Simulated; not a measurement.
RbAu, DFT, PBE, all-electron LAPW, scalar-relativistic, run on 1 thread of Arm Neoverse V2 on a shared host.

The structure is an experimental refinement, used without relaxation.

Command: `dft run input.yaml --threads 1 --pin off --max-ram 2048MiB --backend cpu --events-out ev --progress --plain --runs-dir out`

```yaml
crystal:
  lattice:
    - [4.098, 0.0, 0.0]
    - [0.0, 4.098, 0.0]
    - [0.0, 0.0, 4.098]
  atoms:
    - { symbol: Rb, position: [0.5, 0.5, 0.5] }
    - { symbol: Au, position: [0.0, 0.0, 0.0] }
kpoints:
  mp_grid: { grid: [9, 9, 9] }
scf:
  occupations: { method: fermi_dirac, width: 0.05 }
hamiltonian:
  xc: pbe
  pseudopotentials: { kind: all_electron, lapw: { basis_error: 0.001 } }
output:
  forces: true
  stress: true
  eigenvalues: true
basis:
  ecutwfc: 400
```

(1) How large is the problem that the program sets up?

(2) About how long does it take?

Results:

(1) 35 irreducible k-points, 1237 plane waves at Γ, 35 bands.

(2) 44 s of wall time for 9 SCF iterations. Times on shared machines scatter by tens of per cent.
